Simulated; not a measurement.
**MgSc**

```xyz
2
Lattice="3.5965 0.0000 0.0000 0.0000 3.5965 0.0000 0.0000 0.0000 3.5965" Properties=species:S:1:pos:R:3 pbc="T T T"
Mg    0.0000    0.0000    0.0000
Sc    1.7982    1.7982    1.7982
```

Atom numbers follow the list: Mg1, Sc2.

Structure from Materials Project entry mp-1174 (possibly hypothetical), not relaxed further.

Spin polarisation is left out, and whether a magnetic state lies lower isn't shown here.

All numbers are computed: DFT, r2SCAN, all-electron LAPW, scalar-relativistic; DFT, r2SCAN, PAW with the program's default frozen-core files, scalar-relativistic.

For LAPW: a Γ-centred 11×11×11 k mesh, Fermi–Dirac smearing of 0.03 eV, basis error target 1 meV/atom, no spin polarisation. PAW takes a cutoff of 500 eV at this cell (files made with PBE, cores remade for this functional). The runs share mesh, smearing and spin set-up. Values come from LAPW unless marked.

```
Band gap                                                                                                               : none: with an odd electron count and no spin polarisation the bands can't all be full, a metal in this set-up (spin order or a larger cell could open a gap)
Density of states at the Fermi level (0.2 eV bin)                                                                      : 2.40 states/eV per cell
Löwdin charges (with 0.71 e of the cell spilling out of the atomic basis, so their sizes and signs hang on that basis) : Mg1 0.86, Sc2 -0.16 e
Bader charges (from the PAW run)                                                                                       : Mg1 -0.94, Sc2 +0.94 e
Volume per atom                                                                                                        : 23.26 Å³
Pressure at this cell                                                                                                  : 0.06 GPa
```

Of two timed runs behind this (inputs of 2 atoms), the shorter needed 13 s of wall time and the longer 15 s, on one thread (processor not recorded). Launch command: `dft run input.yaml --threads 1 --pin off --max-ram 2048MiB --backend cpu --events-out ev --progress --plain --runs-dir out`. The program was a development build.
